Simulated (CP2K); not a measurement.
# YN (Fm-3m) in CP2K: a series of runs, part 2 of 2

CP2K 2026.2. The steps go on from the part before.

### 3 Band structure, PBE

Input file yn_bands.inp:

```
&GLOBAL
  PROJECT yn_bands
  RUN_TYPE ENERGY_FORCE
  PRINT_LEVEL LOW
&END GLOBAL
&FORCE_EVAL
  METHOD QS
  STRESS_TENSOR ANALYTICAL
  &DFT
    BASIS_SET_FILE_NAME BASIS_MOLOPT_UZH
    POTENTIAL_FILE_NAME POTENTIAL_UZH
    &MGRID
      CUTOFF 500
      REL_CUTOFF 60
      NGRIDS 4
    &END MGRID
    &QS
      METHOD GPW
      EPS_DEFAULT 1.0E-9
    &END QS
    &KPOINTS
      SCHEME MONKHORST-PACK 9 9 9
      GAMMA_CENTERED T
      SYMMETRY T
      SYMMETRY_BACKEND SPGLIB
    &END KPOINTS
    &SCF
      SCF_GUESS ATOMIC
      EPS_SCF 1.0E-6
      MAX_SCF 100
      ADDED_MOS 13
      CHOLESKY OFF
      EPS_EIGVAL 1.0E-7
      &DIAGONALIZATION ON
        ALGORITHM STANDARD
      &END DIAGONALIZATION
      &MIXING ON
        METHOD BROYDEN_MIXING
        ALPHA 0.4
        BETA 1.5
        NBUFFER 8
      &END MIXING
      &SMEAR ON
        METHOD FERMI_DIRAC
        ELECTRONIC_TEMPERATURE 580.23
      &END SMEAR
    &END SCF
    &XC
      &XC_FUNCTIONAL PBE
      &END XC_FUNCTIONAL
    &END XC
    &PRINT
      &KPOINTS ON
      &END KPOINTS
      &MULLIKEN ON
      &END MULLIKEN
      &MO ON
        ENERGIES T
        OCCUPATION_NUMBERS T
        &EACH
          QS_SCF 0
        &END EACH
        ADD_LAST NUMERIC
      &END MO
      &LOWDIN ON
      &END LOWDIN
      &HIRSHFELD ON
        SHAPE_FUNCTION DENSITY
      &END HIRSHFELD
      &BAND_STRUCTURE
        FILE_NAME bands.bs
        ADDED_MOS 4
        &KPOINT_SET
          UNITS B_VECTOR
          NPOINTS 8
          SPECIAL_POINT GAMMA 0.00000000 0.00000000 0.00000000
          SPECIAL_POINT X 0.50000000 0.00000000 0.50000000
          SPECIAL_POINT W 0.50000000 0.25000000 0.75000000
          SPECIAL_POINT K 0.37500000 0.37500000 0.75000000
          SPECIAL_POINT GAMMA 0.00000000 0.00000000 0.00000000
          SPECIAL_POINT L 0.50000000 0.50000000 0.50000000
          SPECIAL_POINT U 0.62500000 0.25000000 0.62500000
          SPECIAL_POINT W 0.50000000 0.25000000 0.75000000
          SPECIAL_POINT L 0.50000000 0.50000000 0.50000000
          SPECIAL_POINT K 0.37500000 0.37500000 0.75000000
        &END KPOINT_SET
        &KPOINT_SET
          UNITS B_VECTOR
          NPOINTS 8
          SPECIAL_POINT U 0.62500000 0.25000000 0.62500000
          SPECIAL_POINT X 0.50000000 0.00000000 0.50000000
        &END KPOINT_SET
      &END BAND_STRUCTURE
    &END PRINT
  &END DFT
  &SUBSYS
    &CELL
      A 3.4485597718 0.0000000000 0.0000000000
      B 1.7242798859 2.9865403689 0.0000000000
      C 1.7242798859 0.9955134563 2.8157372628
      PERIODIC XYZ
    &END CELL
    &COORD
      Y   0.0000000000 0.0000000000 0.0000000000
      N   3.4485597718 1.9910269126 1.4078686314
    &END COORD
    &KIND Y
      BASIS_SET TZVP-MOLOPT-PBE-GTH-q11
      POTENTIAL GTH-PBE-q11
    &END KIND
    &KIND N
      BASIS_SET TZVP-MOLOPT-PBE-GTH-q5
      POTENTIAL GTH-PBE-q5
    &END KIND
    &PRINT
      &ATOMIC_COORDINATES ON
      &END ATOMIC_COORDINATES
      &CELL ON
      &END CELL
      &SYMMETRY ON
      &END SYMMETRY
    &END PRINT
  &END SUBSYS
  &PRINT
    &FORCES ON
    &END FORCES
    &STRESS_TENSOR ON
    &END STRESS_TENSOR
  &END PRINT
&END FORCE_EVAL
```

Potentials or basis: POTENTIAL_UZH Y GTH-PBE-q11, N GTH-PBE-q5; TZVP-MOLOPT-PBE-GTH basis.

Started as:

```console
$ OMP_NUM_THREADS=1 cp2k.psmp -i yn_bands.inp -o yn_bands.out
```

yn_bands.out:

```text

 CP2K| version string:                                       CP2K version 2026.2
 CP2K| Input file name                                              yn_bands.inp

 GLOBAL| Force Environment number                                              1
 GLOBAL| Basis set file name                                    BASIS_MOLOPT_UZH
 GLOBAL| Potential file name                                       POTENTIAL_UZH
 GLOBAL| MM Potential file name                                     MM_POTENTIAL
 GLOBAL| Coordinate file name                                      __STD_INPUT__
 GLOBAL| Method name                                                        CP2K
 GLOBAL| Project name                                                   yn_bands
 GLOBAL| Run type                                                   ENERGY_FORCE
 GLOBAL| FFT library                                                       FFTW3
[... 8 lines left out ...]
 GLOBAL| CPU model name                                                  UNKNOWN

 CELL| Volume [angstrom^3]:                                            29.000019
 CELL| Vector a [angstrom]:       3.449     0.000     0.000   |a| =     3.448560
 CELL| Vector b [angstrom]:       1.724     2.987     0.000   |b| =     3.448560
 CELL| Vector c [angstrom]:       1.724     0.996     2.816   |c| =     3.448560
 CELL| Angle (b,c), alpha [degree]:                                    60.000000
 CELL| Angle (a,c), beta  [degree]:                                    60.000000
 CELL| Angle (a,b), gamma [degree]:                                    60.000000
 CELL| Numerically orthorhombic:                                              NO
 CELL| Periodicity                                                           XYZ

[... 574 lines left out ...]

 KPOINTS| Band Structure Calculation
 KPOINTS| Number of k-point sets                                               2
 KPOINTS| Number of added MOs/bands                                            4
 KPOINTS| Number of k-points in set    1                                      73
 KPOINTS| In units of b-vector [2pi/Bohr]
 KPOINTS| Special point     1       GAMMA     0.000000     0.000000     0.000000
 KPOINTS| Special point     2           X     0.500000     0.000000     0.500000
 KPOINTS| Special point     3           W     0.500000     0.250000     0.750000
 KPOINTS| Special point     4           K     0.375000     0.375000     0.750000
 KPOINTS| Special point     5       GAMMA     0.000000     0.000000     0.000000
 KPOINTS| Special point     6           L     0.500000     0.500000     0.500000
 KPOINTS| Special point     7           U     0.625000     0.250000     0.625000
 KPOINTS| Special point     8           W     0.500000     0.250000     0.750000
 KPOINTS| Special point     9           L     0.500000     0.500000     0.500000
 KPOINTS| Special point    10           K     0.375000     0.375000     0.750000
 KPOINTS| Number of k-points in set    2                                       9
 KPOINTS| In units of b-vector [2pi/Bohr]
 KPOINTS| Special point     1           U     0.625000     0.250000     0.625000
 KPOINTS| Special point     2           X     0.500000     0.000000     0.500000

 ENERGY| Total FORCE_EVAL ( QS ) energy [hartree]            -48.263150522645837

 FORCES| Atomic forces [hartree/bohr]
 FORCES|   Atom     x               y               z               |f|
 FORCES|      1 -2.76318589E-15  6.92668243E-16  7.39822099E-15   7.92771464E-15
 FORCES|      2 -4.22116985E-15 -5.13184296E-15 -1.62816384E-14   1.75853870E-14
 FORCES| Sum    -6.98435574E-15 -4.43917472E-15 -8.88341743E-15
 FORCES| Total atomic force                                       1.21409473E-14

 STRESS| Analytical stress tensor [bar]
 STRESS|                        x                   y                   z
 STRESS|      x        3.74282663689E+04   1.78899253259E+00   1.29037637683E+00
 STRESS|      y        1.78899253259E+00   3.74250415018E+04   3.15204295729E-01
 STRESS|      z        1.29037637683E+00   3.15204295729E-01   3.74258684192E+04
 STRESS| 1/3 Trace                                             3.74263920966E+04
 STRESS| Determinant                                           5.24244505069E+13

 STRESS| Eigenvectors and eigenvalues of the analytical stress tensor [bar]
 STRESS|                        1                   2                   3
 STRESS| Eigenvalues   3.74242029335E+04   3.74254430996E+04   3.74295302567E+04
 STRESS|      x          -0.443119194178     -0.230866476361      0.866225172714
 STRESS|      y           0.878816149729     -0.302648927695      0.368898090996
 STRESS|      z           0.176995917260      0.924718495899      0.336998736816
```

What came out:

```yaml
Free_energy: -1313.3071 eV
Pressure: 3.7 GPa
Band_gap_on_the_k_mesh: 0.22 eV, indirect (least direct gap 0.61 eV)
Band_gap_along_the_path: 0.16 eV, indirect (least direct gap 0.53 eV)
Mulliken_charges: Y +1.72; N -1.72 e
Hirshfeld_charges: Y +0.39; N -0.39 e
```

Levels at the corners of the path, in eV from the valence-band top:
| point | band 6 | band 7 | band 8 | band 9 | band 10 | band 11 |
| --- | --- | --- | --- | --- | --- | --- |
| Γ | 0.00 | 0.00 | 0.00 | 3.18 | 3.18 | 3.18 |
| X | -1.45 | -0.37 | -0.37 | 0.16 | 7.01 | 7.40 |
| W | -2.17 | -1.52 | -1.52 | 4.05 | 4.05 | 7.47 |
| K | -2.19 | -1.56 | -1.32 | 2.47 | 6.37 | 7.23 |
| Γ | 0.00 | 0.00 | 0.00 | 3.18 | 3.18 | 3.18 |
| L | -4.09 | -2.29 | -2.29 | 5.80 | 6.52 | 6.52 |
| U | -2.19 | -1.56 | -1.32 | 2.47 | 6.37 | 7.23 |
| W | -2.17 | -1.52 | -1.52 | 4.05 | 4.05 | 7.47 |
| L | -4.09 | -2.29 | -2.29 | 5.80 | 6.52 | 6.52 |
| K | -2.19 | -1.56 | -1.32 | 2.47 | 6.37 | 7.23 |
| U | -2.19 | -1.56 | -1.32 | 2.47 | 6.37 | 7.23 |
| X | -1.45 | -0.37 | -0.37 | 0.16 | 7.01 | 7.40 |

Caveat: Mulliken charges move with the basis; the basis of atomic orbitals isn't converged, which shifts pressures, moduli and gaps. As with any semilocal functional, this PBE gap is likely too small.

### 4 Band structure, PBE

yn_bands.inp, as its differences from that of step 3:

```diff
@@ -107,3 +107,3 @@
     &KIND Y
-      BASIS_SET TZVP-MOLOPT-PBE-GTH-q11
+      BASIS_SET TZV2P-MOLOPT-PBE-GTH-q11
       POTENTIAL GTH-PBE-q11
@@ -111,3 +111,3 @@
     &KIND N
-      BASIS_SET TZVP-MOLOPT-PBE-GTH-q5
+      BASIS_SET TZV2P-MOLOPT-PBE-GTH-q5
       POTENTIAL GTH-PBE-q5
```

Potentials or basis: POTENTIAL_UZH Y GTH-PBE-q11, N GTH-PBE-q5; TZV2P-MOLOPT-PBE-GTH basis.

Started as:

```console
$ OMP_NUM_THREADS=1 cp2k.psmp -i yn_bands.inp -o yn_bands.out
```

yn_bands.out:

```text

 CP2K| version string:                                       CP2K version 2026.2
 CP2K| Input file name                                              yn_bands.inp

 GLOBAL| Force Environment number                                              1
 GLOBAL| Basis set file name                                    BASIS_MOLOPT_UZH
 GLOBAL| Potential file name                                       POTENTIAL_UZH
 GLOBAL| MM Potential file name                                     MM_POTENTIAL
 GLOBAL| Coordinate file name                                      __STD_INPUT__
 GLOBAL| Method name                                                        CP2K
 GLOBAL| Project name                                                   yn_bands
 GLOBAL| Run type                                                   ENERGY_FORCE
 GLOBAL| FFT library                                                       FFTW3
[... 8 lines left out ...]
 GLOBAL| CPU model name                                                  UNKNOWN

 CELL| Volume [angstrom^3]:                                            29.000019
 CELL| Vector a [angstrom]:       3.449     0.000     0.000   |a| =     3.448560
 CELL| Vector b [angstrom]:       1.724     2.987     0.000   |b| =     3.448560
 CELL| Vector c [angstrom]:       1.724     0.996     2.816   |c| =     3.448560
 CELL| Angle (b,c), alpha [degree]:                                    60.000000
 CELL| Angle (a,c), beta  [degree]:                                    60.000000
 CELL| Angle (a,b), gamma [degree]:                                    60.000000
 CELL| Numerically orthorhombic:                                              NO
 CELL| Periodicity                                                           XYZ

[... 575 lines left out ...]
 KPOINTS| Band Structure Calculation
 KPOINTS| Number of k-point sets                                               2
 KPOINTS| Number of added MOs/bands                                            4
 KPOINTS| Number of k-points in set    1                                      73
 KPOINTS| In units of b-vector [2pi/Bohr]
 KPOINTS| Special point     1       GAMMA     0.000000     0.000000     0.000000
 KPOINTS| Special point     2           X     0.500000     0.000000     0.500000
 KPOINTS| Special point     3           W     0.500000     0.250000     0.750000
 KPOINTS| Special point     4           K     0.375000     0.375000     0.750000
 KPOINTS| Special point     5       GAMMA     0.000000     0.000000     0.000000
 KPOINTS| Special point     6           L     0.500000     0.500000     0.500000
 KPOINTS| Special point     7           U     0.625000     0.250000     0.625000
 KPOINTS| Special point     8           W     0.500000     0.250000     0.750000
 KPOINTS| Special point     9           L     0.500000     0.500000     0.500000
 KPOINTS| Special point    10           K     0.375000     0.375000     0.750000
 KPOINTS| Number of k-points in set    2                                       9
 KPOINTS| In units of b-vector [2pi/Bohr]
 KPOINTS| Special point     1           U     0.625000     0.250000     0.625000
 KPOINTS| Special point     2           X     0.500000     0.000000     0.500000

 ENERGY| Total FORCE_EVAL ( QS ) energy [hartree]            -48.263533839512931

 FORCES| Atomic forces [hartree/bohr]
 FORCES|   Atom     x               y               z               |f|
 FORCES|      1  6.08940822E-15  5.47146760E-15  3.54675196E-15   8.92173188E-15
 FORCES|      2  4.86388008E-15 -3.88638909E-15 -5.19481216E-15   8.10847847E-15
 FORCES| Sum     1.09532883E-14  1.58507851E-15 -1.64806020E-15
 FORCES| Total atomic force                                       1.11894192E-14

 STRESS| Analytical stress tensor [bar]
 STRESS|                        x                   y                   z
 STRESS|      x        3.54529262745E+04   1.81160903842E+00   1.27500997413E+00
 STRESS|      y        1.81160903842E+00   3.54508295906E+04   7.30123328351E-01
 STRESS|      z        1.27500997413E+00   7.30123328351E-01   3.54503011507E+04
 STRESS| 1/3 Trace                                             3.54513523386E+04
 STRESS| Determinant                                           4.45552020203E+13

 STRESS| Eigenvectors and eigenvalues of the analytical stress tensor [bar]
 STRESS|                        1                   2                   3
 STRESS| Eigenvalues   3.54497809082E+04   3.54497893562E+04   3.54544867515E+04
 STRESS|      x          -0.560493159271      0.132222943677      0.817535633215
 STRESS|      y           0.518865017493     -0.713334226784      0.471098051918
 STRESS|      z           0.645466119972      0.688237876075      0.331213094403
```

Results:

| Property | Result |
| --- | --- |
| Free energy | -1313.3175 eV |
| Pressure | 3.5 GPa |
| Band gap on the k mesh | 0.22 eV, indirect (least direct gap 0.61 eV) |
| Band gap along the path | 0.16 eV, indirect (least direct gap 0.53 eV) |
| Mulliken charges | Y +1.84; N -1.84 e |
| Hirshfeld charges | Y +0.39; N -0.39 e |

Levels at the corners of the path, in eV from the valence-band top:
| point | band 5 | band 6 | band 7 | band 8 | band 9 | band 10 | band 11 | band 12 |
| --- | --- | --- | --- | --- | --- | --- | --- | --- |
| Γ | -12.88 | 0.00 | 0.00 | 0.00 | 3.16 | 3.16 | 3.16 | 4.29 |
| X | -12.50 | -1.45 | -0.37 | -0.37 | 0.16 | 7.00 | 7.40 | 8.09 |
| W | -11.99 | -2.17 | -1.52 | -1.52 | 4.04 | 4.04 | 7.46 | 8.11 |
| K | -12.02 | -2.19 | -1.56 | -1.32 | 2.47 | 6.36 | 7.19 | 7.89 |
| Γ | -12.88 | 0.00 | 0.00 | 0.00 | 3.16 | 3.16 | 3.16 | 4.29 |
| L | -11.10 | -4.08 | -2.29 | -2.29 | 5.79 | 6.50 | 6.50 | 6.82 |
| U | -12.02 | -2.19 | -1.56 | -1.32 | 2.47 | 6.36 | 7.19 | 7.89 |
| W | -11.99 | -2.17 | -1.52 | -1.52 | 4.04 | 4.04 | 7.46 | 8.11 |
| L | -11.10 | -4.08 | -2.29 | -2.29 | 5.79 | 6.50 | 6.50 | 6.82 |
| K | -12.02 | -2.19 | -1.56 | -1.32 | 2.47 | 6.36 | 7.19 | 7.89 |
| U | -12.02 | -2.19 | -1.56 | -1.32 | 2.47 | 6.36 | 7.19 | 7.89 |
| X | -12.50 | -1.45 | -0.37 | -0.37 | 0.16 | 7.00 | 7.40 | 8.09 |

Caveat: Mulliken charges move with the basis; the basis of atomic orbitals isn't converged, which shifts pressures, moduli and gaps.

### 5 Overview

| potentials or basis | gap on the mesh (eV) | pressure (GPa) |
| --- | --- | --- |
| GTH_POTENTIALS Y GTH-PBE-q11, N GTH-PBE-q5; TZVP-MOLOPT-SR-GTH, TZVP-MOLOPT-GTH basis | 0.23 | 3.7 |
| POTENTIAL_UZH Y GTH-PBE-q11, N GTH-PBE-q5; TZVP-MOLOPT-PBE-GTH basis | 0.22 | 3.7 |
| POTENTIAL_UZH Y GTH-PBE-q11, N GTH-PBE-q5; TZV2P-MOLOPT-PBE-GTH basis | 0.22 | 3.5 |

Alike in all rows: task band structure; level PBE; no spin polarisation; cell as given; k mesh 9 × 9 × 9; smearing fermi-dirac 0.05 eV.

Caveats: the basis of atomic orbitals isn't converged, which shifts pressures, moduli and gaps.

Absolute energies hang on the potentials; compare differences alone.
